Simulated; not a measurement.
A plane-wave DFT run (scalar-relativistic PAW potentials unless the input names others): input and command.

```yaml
crystal:
  lattice:
    - [4.0276082457, 0.0, 0.0]
    - [-2.0138041229, 3.4880110573, 0.0]
    - [0.0, 0.0, 4.9160989799]
  atoms:
    - { symbol: "Y", position: [0.3333333333, 0.6666666667, 0.75] }
    - { symbol: "Y", position: [0.6666666667, 0.3333333333, 0.25] }
    - { symbol: "N", position: [0.3333333333, 0.6666666667, 0.25] }
    - { symbol: "N", position: [0.6666666667, 0.3333333333, 0.75] }
basis:
  ecutwfc: 420
kpoints:
  mp_grid: { grid: [9, 9, 6] }
hamiltonian:
  xc: pbe
scf:
  max_iter: 80
output:
  forces: true
  eigenvalues: true
  stress: true
```

```bash
dft run input.yaml --threads 1 --pin off --max-ram 2560MiB --backend cpu --events-out ev --progress --plain --runs-dir out
```

Problem. Will this input run?

Solution. The program refuses it, because of no occupation method (scf.occupations: {"method": "gaussian", "width": 0.02} → not typed). With the sound run's settings it is accepted.

Abridged log:
```
Error: YAML parse error: `scf.occupations.method` is required: fixed only where the cell keeps a band gap throughout the run, explicit beside scf.occupations.values (under evaluate: without them), else a smearing such as fermi_dirac (scf.occupations.width is optional; its entry in the input reference gives the default)
```